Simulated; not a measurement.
Space group P-3m1 (No. 164). a = 4.723 Å, b = 4.723 Å, c = 7.865 Å, α = 90.00°, β = 90.00°, γ = 120.00°
```csv
atom,site,symmetry,x,y,z
Sr,1a,-3m.,0.0000,0.0000,0.0000
Mg,2d,3m.,0.3333,0.6667,0.6274
Sb,2d,3m.,0.3333,0.6667,0.2581
```

Equation of state of this SrMg2Sb2 structure (not necessarily the ground state), with shape and atoms relaxed at each volume where symmetry leaves them free. Level of theory: DFT r2SCAN, scalar-relativistic, plane waves, PAW.

Cutoff 500 eV; k points 9×9×4 on the computed 5-atom cell (Γ-centred); Gaussian smearing, width 0.02 eV; no spin polarisation.

```csv
V (Å³/atom),E − E(largest V) (meV/atom),P (GPa),gap on mesh (eV)
28.558,3.00,2.91,1.31
29.470,-8.99,1.34,1.36
30.381,-12.73,0.01,1.39
31.293,-9.40,-1.15,1.41
32.204,0.00,-2.13,1.43
```

**Question.** Fit a third-order Birch–Murnaghan equation to E(V).

**Answer.** V0 = 30.38 Å³/atom, B0 = 41 GPa, B0' = 4.1.

Spin-orbit coupling is left out, which matters for the bands of heavy elements.

Cost: 5 runs of about 7.5 core-minutes in all, on Intel Xeon Platinum 8488C (Sapphire Rapids) (shared hosts).